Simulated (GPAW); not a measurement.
The system is GaP.

```xyz
4
Lattice="3.8417 0.0000 0.0000 -1.9209 3.3270 0.0000 0.0000 0.0000 6.3329" Properties=species:S:1:pos:R:3 pbc="T T T"
Ga    0.0000    2.2180    0.0003
Ga    1.9209    1.1090    3.1668
P     0.0000    2.2180    2.3682
P     1.9209    1.1090    5.5346
```

Measurements of this composition are mostly on another form, of space group No. 216.

```yaml
Program: GPAW 26.7.0
Task: relaxation of cell and atoms
Functional: BLYP
Dispersion: D3(BJ)
Potentials_or_basis: PAW data sets generated in the run's folder for this functional
Cutoff: 600 eV
Basis: pw
k_mesh: 8 × 8 × 4
Occupations: fermi-dirac, width 0.05 eV
Spin: no spin polarisation
```

At the start: pressure 1.8 GPa; volume 20.24 Å³/atom.

Q: How do energy, volume and symmetry change on relaxing?

A: Over 5 steps the energy falls by 2.5 meV/atom and the volume is 20.67 Å³/atom (+2.2 %); space group P6_3mc (No. 186, to 0.05 Å).

The path:
```
step  energy change (eV)  largest force (eV/Å)  pressure (GPa)  volume (Å³)
   1              0.0000                0.0300            1.85        80.94
   2             -0.0023                0.0206            1.62        81.15
   3             -0.0100                0.0283            0.07        82.60
   4             -0.0101                0.0196            0.01        82.66
   5             -0.0101                0.0018           -0.02        82.69
```

Final structure:
```xyz
4
Lattice="3.8673 0.0000 0.0000 -1.9336 3.3492 0.0000 0.0000 0.0000 6.3845" Properties=species:S:1:pos:R:3 pbc="T T T"
Ga    0.0000    2.2328    0.0021
Ga    1.9336    1.1164    3.1944
P     0.0000    2.2328    2.3857
P     1.9336    1.1164    5.5779
```

Caveat: the data sets keep Ga 3d, Li 1s and Be 1s frozen, and some such compounds lay over 1.5 % in volume off other programs; the real-space grid changes only in steps as the cell moves.

Run time: the BLYP+D3(BJ) cell relaxation behind this (4 atoms in its input) needed 1.8 min of wall time on one thread of Arm Neoverse V2. The host was shared with other jobs.
